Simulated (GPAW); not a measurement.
A calculation with GPAW 26.7.0 of Cu3N (cli, structure from a POSCAR):

File POSCAR:

```
Cu3N
1.0
    3.8070000000      0.0000000000      0.0000000000
    0.0000000000      3.8070000000      0.0000000000
    0.0000000000      0.0000000000      3.8070000000
Cu N
3 1
Direct
    0.0000000000      0.0000000000      0.5000000000
    0.0000000000      0.5000000000      0.0000000000
    0.5000000000      0.0000000000      0.0000000000
    0.0000000000      0.0000000000      0.0000000000
```

Potentials or basis: GPAW PAW data sets (gpaw-data 1.2.1), pw.

The run is started by

```sh
$ OMP_NUM_THREADS=1 gpaw run POSCAR -p 'mode=PW(800),xc=PBE,kpts={size:(7,7,7),gamma:True},occupations={name:fermi-dirac,width:0.05},nbands=37,convergence={density:1e-05,energy:1e-05},maxiter=150,txt=gpaw.txt' --properties efs -w gs.gpw
```

Task: Write the same calculation in another form: ASE script, structure typed inline.

Result: As run:

Contents of run.py:

```python
from ase import Atoms
from ase.dft.bandgap import bandgap
from ase.io import write
from ase.units import GPa
from gpaw import GPAW, PW

atoms = Atoms(['Cu', 'Cu', 'Cu', 'N'],
              cell=[[3.807, 0.0, 0.0],
                    [0.0, 3.807, 0.0],
                    [0.0, 0.0, 3.807]],
              scaled_positions=[[0.0, 0.0, 0.5],
                                [0.0, 0.5, 0.0],
                                [0.5, 0.0, 0.0],
                                [0.0, 0.0, 0.0]],
              pbc=True)

calc = GPAW(mode=PW(800),
            xc='PBE',
            kpts={'size': (7, 7, 7), 'gamma': True},
            occupations={'name': 'fermi-dirac', 'width': 0.05},
            nbands=37,
            convergence={'density': 1e-05, 'energy': 1e-05},
            maxiter=150,
            txt='gpaw.txt')
atoms.calc = calc
energy = atoms.get_potential_energy()
forces = atoms.get_forces()
stress = atoms.get_stress()
calc.write('gs.gpw')
write('result.traj', atoms)
print(f'Energy: {energy:.6f} eV')
print('Forces (eV/A):')
print(forces.round(4))
print('Stress (GPa):', (stress / GPa).round(3))
print('Fermi level:', round(calc.get_fermi_level(), 4), 'eV')
print(f'Gap: {bandgap(calc)[0]:.4f} eV, direct: {bandgap(calc, direct=True)[0]:.4f} eV')
```

Potentials or basis: GPAW PAW data sets (gpaw-data 1.2.1), pw.

Command:

```sh
$ OMP_NUM_THREADS=1 python run.py
```

Both were run:

|  | cli, structure from a POSCAR | ASE script, structure typed inline |
| --- | --- | --- |
| Pressure | 3.3 GPa | 3.3 GPa |
| Band gap on the k mesh | 0.98 eV, indirect (least direct gap 1.37 eV) | 0.98 eV, indirect (least direct gap 1.37 eV) |

Keys that steer only the numerical path or the files written may differ.

Caveat: with these Cu and Au data sets, volumes or pressures lay over 1.5 % or 2 GPa off other programs in two to four cells of ten; an odd mesh through Γ misses points on the zone boundary, where band edges often lie.

Two timed runs behind this (PBE single point; inputs of 4 atoms) took 38 s of wall time each, on one thread of Arm Neoverse V1. The hosts were shared, so the times are rough.
